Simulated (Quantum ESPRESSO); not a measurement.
## LuH2 under changes of volume

One of the cells (10.624 Å³/atom); the others are scaled copies at fixed shape and fractional positions:

```
Lu H
1.0
     0.00000    2.51650    2.51650
     2.51650    0.00000    2.51650
     2.51650    2.51650    0.00000
Lu H
1 2
Direct
  0.00000 0.00000 0.00000
  0.75000 0.75000 0.75000
  0.25000 0.25000 0.25000
```

| Property | Result |
| --- | --- |
| Program | Quantum ESPRESSO 7.5 |
| Functional | PBE |
| Potentials or basis | SSSP 1.3 efficiency PBE |
| Cutoff | 816 eV |
| Density cutoff | 6531 eV |
| k mesh | 9 × 9 × 9 |
| Occupations | fermi-dirac, width 0.05 eV |
| Spin | no spin polarisation |

```tsv
volume (Å³/atom)	energy over the lowest point (meV/atom)	pressure (GPa)
9.987	?	?
10.199	3.50	3.4
10.412	0.45	1.2
10.624	0.00	-0.9
10.837	1.92	-2.4
11.049	5.98	-3.9
11.262	11.98	-5.3
```

What does the run at 9.987 Å³/atom give?

Energy over the lowest point 9.45 meV/atom; pressure 5.6 GPa.

Worked out: A Birch-Murnaghan fit of order 3 (a polynomial in V^(-2/3)) to the other rows has its minimum at 10.56 Å³/atom with B0 = V·E''(V) = 91 GPa and B' = 3.9. It gives 9.42 meV/atom at 9.987 Å³/atom, against the run's 9.45, and -dE/dV = 5.6 GPa, against 5.6.

Energies are extrapolated to zero smearing.

Time and hardware: 7 timed runs behind this (PBE single point; inputs of 3 atoms) took 47 to 62 s of wall time each (median 52 s), on one thread of Arm Neoverse V1. Launch command: `OMP_NUM_THREADS=1 pw.x -in pw.in > pw.out`. The hosts were shared, so the times are rough.
